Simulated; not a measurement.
What DFT gives for ZrW2

```yaml
crystal:
  lattice:
    - [0.00000, 3.85173, 3.85173]
    - [3.85173, 0.00000, 3.85173]
    - [3.85173, 3.85173, 0.00000]
  atoms:
    - { symbol: W, position: [0.62500, 0.62500, 0.62500] }
    - { symbol: W, position: [0.12500, 0.62500, 0.62500] }
    - { symbol: W, position: [0.62500, 0.62500, 0.12500] }
    - { symbol: W, position: [0.62500, 0.12500, 0.62500] }
    - { symbol: Zr, position: [0.00000, 0.00000, 0.00000] }
    - { symbol: Zr, position: [0.25000, 0.25000, 0.25000] }
```

Level: PBE, no spin polarisation; 420 eV; 8×8×8 Γ-centred mesh; fermi-dirac occupations (width 0.1 eV); the program, fixed geometry.

Problem. What does the stress say?

Solution. The pressure is -3.9 GPa (compression positive), so with the atoms held at these fractions the cell would first shrink.

Problem. Which element gives electrons and which takes them?

Solution. Bader charges in e: Zr +1.40, W -0.70. In the mean Zr gives up most and W takes most.

Problem. What do density and ELF say about some of the short contacts?

Solution. W–W at 2.72 Å: least valence density 0.42 e/Å³ and ELF 0.33 there. W–Zr at 3.19 Å: least valence density 0.20 e/Å³ and ELF 0.27 there. Zr–Zr at 3.34 Å: least valence density 0.13 e/Å³ and ELF 0.16 there. Both are smooth PAW fields, read partly inside the augmentation spheres.

Problem. Metal or insulator?

Solution. It is a metal, with about 2.8 states/eV a cell as the mean within 0.25 eV of the Fermi level, mostly W d (57 %) and Zr d (28 %).

Origin: a database entry at a rescaled volume.

Timing: the run behind this (6 atoms in its input) took 90 s (wall time) on one thread (processor not recorded). Launch command: `dft run input.yaml --threads 1 --pin off --max-ram 2560MiB --backend cpu --events-out ev --progress --plain --runs-dir out`. The program was a development build.
